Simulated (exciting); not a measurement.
# ZnNi (Pm-3m) in exciting: single point with OLYP

Aim: the single point of ZnNi with OLYP.

All numbers are computed with exciting sodium; they aren't measurements. Logs are shortened: lines on timing, memory, paths and dates and some standing lists are left out, and cuts for length are marked.

### Step 1. The crystal as given

Symmetry: Pm-3m, No. 221, cubic system. Conventional cell: a = 2.908 Å, b = 2.908 Å, c = 2.908 Å, α = 90.00°, β = 90.00°, γ = 90.00°. Zn (site symmetry m-3m) is surrounded by 8 Ni at 2.52 Å. Around Ni (site symmetry m-3m) lie 8 Zn at 2.52 Å.

### Step 2. Single point, OLYP, collinear spin, ferromagnetic start

Input file input.xml:

```xml
<input>
  <title>ZnNi</title>
  <structure speciespath="./" tshift="false">
    <crystal scale="5.4958904882">
      <basevect>1.000000000009 0.000000000000 0.000000000000</basevect>
      <basevect>0.000000000000 1.000000000009 0.000000000000</basevect>
      <basevect>0.000000000000 0.000000000000 1.000000000009</basevect>
    </crystal>
    <species speciesfile="Zn.xml" rmt="2">
      <atom coord="0.500000000000 0.500000000000 0.500000000000" bfcmt="0 0 0"/>
    </species>
    <species speciesfile="Ni.xml" rmt="2">
      <atom coord="0.000000000000 0.000000000000 0.000000000000" bfcmt="0 0 -8"/>
    </species>
  </structure>
  <groundstate do="fromscratch" ngridk="9 9 9" rgkmax="9" gmaxvr="14" lmaxapw="12" lmaxmat="12" lmaxvr="12" stype="Gaussian" swidth="0.00367493" nempty="15" ValenceRelativity="iora*" epsengy="1e-05" epspot="1e-05" maxscl="90" tforce="true" outputlevel="high">
    <libxc exchange="XC_GGA_X_OPTX" correlation="XC_GGA_C_LYP"/>
    <spin reducebf="0.5"/>
  </groundstate>
</input>
```

Potentials or basis: all-electron LAPW+lo, shipped species files, valence relativity iora*.

Run with:

```bash
$ OMP_NUM_THREADS=1 exciting_smp
```

INFO.OUT:

```text
================================================================================
EXCITING SODIUM started
[... 10 lines left out ...]

 Lattice vectors (cartesian) :
      5.4958904882      0.0000000000      0.0000000000
      0.0000000000      5.4958904882      0.0000000000
      0.0000000000      0.0000000000      5.4958904882

 Reciprocal lattice vectors (cartesian) :
      1.1432515478      0.0000000000      0.0000000000
      0.0000000000      1.1432515478      0.0000000000
      0.0000000000      0.0000000000      1.1432515478

 Unit cell volume                           :     166.0023403927
 Brillouin zone volume                      :       1.4942573271

 Species :    1 (Zn)
     parameters loaded from                 :    Zn.xml
     name                                   :    zinc
     nuclear charge                         :     -30.00000000
     electronic charge                      :      30.00000000
     atomic mass                            :  119198.67800000
     muffin-tin radius                      :       2.00000000
     # of radial points in muffin-tin       :     350

     atomic positions (lattice) :
       1 :   0.50000000  0.50000000  0.50000000

     magnetic fields (cartesian) :
       1 :   0.00000000  0.00000000  0.00000000

 Species :    2 (Ni)
     parameters loaded from                 :    Ni.xml
     name                                   :    nickel
     nuclear charge                         :     -28.00000000
     electronic charge                      :      28.00000000
     atomic mass                            :  106991.52300000
     muffin-tin radius                      :       2.00000000
     # of radial points in muffin-tin       :     350

     atomic positions (lattice) :
       1 :   0.00000000  0.00000000  0.00000000

     magnetic fields (cartesian) :
       1 :   0.00000000  0.00000000 -8.00000000

 Total number of atoms per unit cell        :       2

 Spin treatment                             :    spin-polarised
 Global magnetic field (cartesian) :        0.00000000   0.00000000   0.00000000
 collinear magnetisation in z-direction

 Number of Bravais lattice symmetries       :      48
[... 58 lines left out ...]
+ SCF iteration number :    1                                                  +
++++++++++++++++++++++++++++++++++++++++++++++++++++++++++++++++++++++++++++++++
 Total energy                               :     -3335.12446618
 _______________________________________________________________
 Fermi energy                               :         0.27660042
 Kinetic energy                             :      3368.64672959
 Coulomb energy                             :     -6565.95557354
 Exchange energy                            :      -134.98898792
 Correlation energy                         :        -2.82663432
 No external B-field energy in total energy
 Sum of eigenvalues                         :     -1900.55282179
 Effective potential energy                 :     -5269.19955138
 Coulomb potential energy                   :     -5088.68250380
 xc potential energy                        :      -180.51403477
 xc effective B-field energy                :        -0.00020472
[... 1024 lines left out ...]
 RMS change in effective potential (target) :  0.187103E-07  ( 0.100000E-04)
 Absolute change in total energy   (target) :  0.576259E-05  ( 0.100000E-04)
 Charge distance                   (target) :  0.209016E-07  ( 0.100000E-04)
 Abs. change in max-nonIBS-force   (target) :   0.00000      ( 0.500000E-04)

++++++++++++++++++++++++++++++++++++++++++++++++++++++++++++++++++++++++++++++++
| Convergency criteria checked for the last 2 iterations                       +
| Convergence targets achieved. Performing final SCF iteration                 +
++++++++++++++++++++++++++++++++++++++++++++++++++++++++++++++++++++++++++++++++
 Total energy                               :     -3318.31469787
 _______________________________________________________________
 Fermi energy                               :         0.30894932
 Kinetic energy                             :      3375.55008858
 Coulomb energy                             :     -6557.05079875
 Exchange energy                            :      -133.99675755
 Correlation energy                         :        -2.81723016
 No external B-field energy in total energy
 Sum of eigenvalues                         :     -1898.86515216
 Effective potential energy                 :     -5274.41524074
 Coulomb potential energy                   :     -5095.21713422
 xc potential energy                        :      -179.19776203
 xc effective B-field energy                :        -0.00034449
 External B-field energy                    :         0.00000000
 Non-physical muffin-tin B-field energy     :        -0.00000000
 Hartree energy                             :      1000.53217471
[... 18 lines left out ...]
 Moments :
     interstitial                           :         0.00050419
     moment in muffin-tin spheres :
                  atom     1    Zn          :        -0.00094080
                  atom     2    Ni          :         0.10446620
     total moment in muffin-tins            :         0.10352539
     total moment                           :         0.10402959

++++++++++++++++++++++++++++++++++++++++++++++++++++++++++++++++++++++++++++++++
+ Self-consistent loop stopped                                                 +
++++++++++++++++++++++++++++++++++++++++++++++++++++++++++++++++++++++++++++++++
 STATE.OUT is written

--------------------------------------------------------------------------------
- Writing atomic positions and forces                                          -
--------------------------------------------------------------------------------

 Atomic positions (lattice) :
 atom     1  Zn  :     0.50000000    0.50000000    0.50000000
 atom     2  Ni  :     0.00000000    0.00000000    0.00000000

 Total atomic forces including IBS (cartesian) :
 atom     1  Zn  :    -0.00000000   -0.00000000    0.00000000
 atom     2  Ni  :     0.00000000    0.00000000   -0.00000000

 Atomic force components including IBS (cartesian) :
 atom     1  Zn  :    -0.00000000    0.00000000    0.00000000   HF force
                 :    -0.00000000    0.00000000    0.00000000   core correction
                 :     0.00000000   -0.00000000   -0.00000000   IBS correction
 atom     2  Ni  :     0.00000000   -0.00000000   -0.00000000   HF force
                 :     0.00000000    0.00000000   -0.00000000   core correction
                 :    -0.00000000    0.00000000    0.00000000   IBS correction

********************************************************************************
* Groundstate module stopped                                                   *
********************************************************************************

================================================================================
| EXCITING SODIUM stopped                                                      =
================================================================================
```

LINENGY.OUT:

```text
Species :    1 (Zn), atom :    1
 APW functions :
  l =  0, order =  1 :   0.2950000000
  l =  1, order =  1 :   0.8250000000
  l =  2, order =  1 :   0.7125000000E-01
  l =  3, order =  1 :   0.1500000000
  l =  3, order =  2 :   0.1500000000
  l =  4, order =  1 :   0.1500000000
[... 15 lines left out ...]
  l = 12, order =  1 :   0.1500000000
  l = 12, order =  2 :   0.1500000000
 local-orbital functions :
  l.o. =  1, l =  0, order =  1 :   0.2950000000
  l.o. =  1, l =  0, order =  2 :   0.2950000000
  l.o. =  2, l =  1, order =  1 :   0.8250000000
  l.o. =  2, l =  1, order =  2 :   0.8250000000
  l.o. =  3, l =  2, order =  1 :   0.7125000000E-01
  l.o. =  3, l =  2, order =  2 :   0.7125000000E-01
  l.o. =  4, l =  1, order =  1 :   0.8250000000
  l.o. =  4, l =  1, order =  2 :   0.8250000000
  l.o. =  4, l =  1, order =  3 :   -2.643950000

Species :    2 (Ni), atom :    1
 APW functions :
  l =  0, order =  1 :   0.5000000000
  l =  1, order =  1 :    1.030000000
  l =  2, order =  1 :   0.3025000000
  l =  3, order =  1 :   0.1500000000
  l =  3, order =  2 :   0.1500000000
  l =  4, order =  1 :   0.1500000000
[... 15 lines left out ...]
  l = 12, order =  1 :   0.1500000000
  l = 12, order =  2 :   0.1500000000
 local-orbital functions :
  l.o. =  1, l =  0, order =  1 :   0.5000000000
  l.o. =  1, l =  0, order =  2 :   0.5000000000
  l.o. =  2, l =  1, order =  1 :    1.030000000
  l.o. =  2, l =  1, order =  2 :    1.030000000
  l.o. =  3, l =  2, order =  1 :   0.3025000000
  l.o. =  3, l =  2, order =  2 :   0.3025000000
  l.o. =  4, l =  1, order =  1 :    1.030000000
  l.o. =  4, l =  1, order =  2 :    1.030000000
  l.o. =  4, l =  1, order =  3 :   -2.019500000
```

WARNINGS.OUT:

```text
Inversion symmetry is present. Consider using input%groundstate%solver%type = "inversionsymmetry"
```

Wall time 2.7 min (1 thread of AMD EPYC 7R43 (Zen 3), shared host); peak memory 0.41 GiB.

Results:

| Property | Result |
| --- | --- |
| Free energy | -90295.9498 eV |
| Band gap on the k mesh | none (metal or under the smearing width) |
| Net moment | 0.10 μB per cell |
| Site moments | Zn -0.00; Ni +0.10 μB |
| All electrons inside the program's atomic spheres | Zn 28.17; Ni 26.38 (radii Zn 2.0, Ni 2.0 bohr) |
| Density of states at the Fermi level | 1.38 states/eV per cell |

Caveat: the log's total energy holds no entropy term; the free energy is that total less TS from the occupations.
